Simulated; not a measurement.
Calculated N-14 nuclear quadrupole resonance for NaCSN

Cell: a computed structure from the Materials Project (it need not be an observed phase).

Space group Pnma (No. 62); a = 14.3504, b = 4.1170, c = 5.7937 Å.

```
site  Wyckoff  site symmetry       x       y       z
  Na       4c            .m.  0.6217  0.7500  0.6537
   C       4c            .m.  0.8736  0.7500  0.5592
   S       4c            .m.  0.1775  0.2500  0.1886
   N       4c            .m.  0.4089  0.7500  0.1264
```

One atom of each set is listed.

Method: Kohn–Sham DFT, r2SCAN, plane waves and PAW, scalar-relativistic, 500 eV cutoff, Γ-centred 2×7×5 k-points, Fermi–Dirac smearing 0.02 eV.

N-14: I = 1, Q = 20.44 mb (year-2017 value). Static lattice, zero field.

(1) At which frequencies do the N-14 NQR lines lie?

Answers

(1) For I = 1 the lines are ν± = (3/4)|C_Q|(1 ± η/3) and ν₀ = |C_Q|η/2.

```
site  atoms  V_zz (10²¹ V/m²)  C_Q (MHz)     η  line frequencies (MHz)
   N      4             -4.18      -2.07  0.04      0.0415, 1.53, 1.57
```

At N V_zz points along its bond to C (within 1°).

The largest force is 1.1 eV/Å, so the atoms aren't at the calculated equilibrium and relaxing them would move these values.

Hardware: 1 thread of Intel Xeon 6975P-C (Granite Rapids) (x86_64; 2 cores open to the job, memory cap 2.5 GiB, no GPU), a shared host with a load of 0.3 a core. Wall time 43 s, CPU time 43 s, peak memory 1.4 GiB.
